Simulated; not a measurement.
# Field gradients of NaCaAlSi2O7 from run to run

Cell of run 1: a Materials Project structure (computed, not necessarily an observed phase).

```cif
data_NaCaAlSi2O7
_symmetry_space_group_name_H-M 'P2_1'
_symmetry_Int_Tables_number 4
_cell_length_a 5.1126
_cell_length_b 7.7101
_cell_length_c 7.7234
_cell_angle_alpha 90.000
_cell_angle_beta 91.286
_cell_angle_gamma 90.000
loop_
_atom_site_label
_atom_site_type_symbol
_atom_site_symmetry_multiplicity
_atom_site_Wyckoff_symbol
_atom_site_fract_x
_atom_site_fract_y
_atom_site_fract_z
Na Na 2 a 0.5119 0.8367 0.4204
Ca Ca 2 a 0.5191 0.1592 0.0992
Al Al 2 a 0.0018 0.4992 0.2497
Si7 Si 2 a 0.9525 0.6425 0.6110
Si9 Si 2 a 0.9531 0.3578 0.8959
O11 O 2 a 0.8264 0.5898 0.4214
O13 O 2 a 0.8011 0.4169 0.0754
O15 O 2 a 0.1828 0.6697 0.1536
O17 O 2 a 0.1947 0.3233 0.3267
O19 O 2 a 0.1718 0.9968 0.2499
O21 O 2 a 0.2655 0.6482 0.6266
O23 O 2 a 0.2672 0.3599 0.9130
```

One atom of each set is listed.

All runs are DFT with the program (plane waves and PAW, scalar-relativistic unless spin–orbit coupling is named, Γ-centred meshes, Fermi–Dirac smearing where given) in this cell.

Run 1: PBE, atoms as given; 420 eV, 5×3×3 k-points, smearing 0.02 eV.
Run 2: r2SCAN, atoms as given; 500 eV, 5×3×3 k-points, smearing 0.02 eV.
Run 3: PBE, gradients read without the response of the cores, atoms as given; 420 eV, 5×3×3 k-points, smearing 0.02 eV.

(1) What does each run give, and what moves the gradients most?

Results:

(1) 

| run | Si7 V_zz (η) | Si9 V_zz (η) | O11 V_zz (η) | O19 V_zz (η) |
| --- | --- | --- | --- | --- |
| 1 | 3.25 (0.98) | -3.09 (0.52) | 5.98 (0.38) | 7.35 (0.38) |
| 2 | 3.30 (0.99) | -3.17 (0.51) | 5.86 (0.36) | 7.26 (0.38) |
| 3 | 3.02 (0.99) | -2.88 (0.52) | 6.17 (0.38) | 7.58 (0.38) |

V_zz in 10²¹ V/m²; 4 of the 12 sets of like atoms are followed. Against run 1, the gradient tensors on these sites move by at most 0.22 in run 2 (O11), 0.23 in run 3 (Si7). Taken one at a time, the response of the cores moves the tensors on these sites by up to 0.23 (largest principal value of the change, on Si7), the functional (r2SCAN with its higher cutoff) by 0.22 (O11).

In runs 1, 2, 3 the atoms aren't at the calculated equilibrium (largest force 0.25, 0.73, 0.25 eV/Å).

Time and hardware: 3 timed runs behind this (inputs of 24 atoms) took 96 s to 3.2 min of wall time each, on one thread of Arm Neoverse V1. Launch command: `dft run input.yaml --threads 1 --pin off --max-ram 2560MiB --backend cpu --events-out ev --progress --plain --runs-dir out`. The hosts were shared, so the times are rough. The program was a development build.
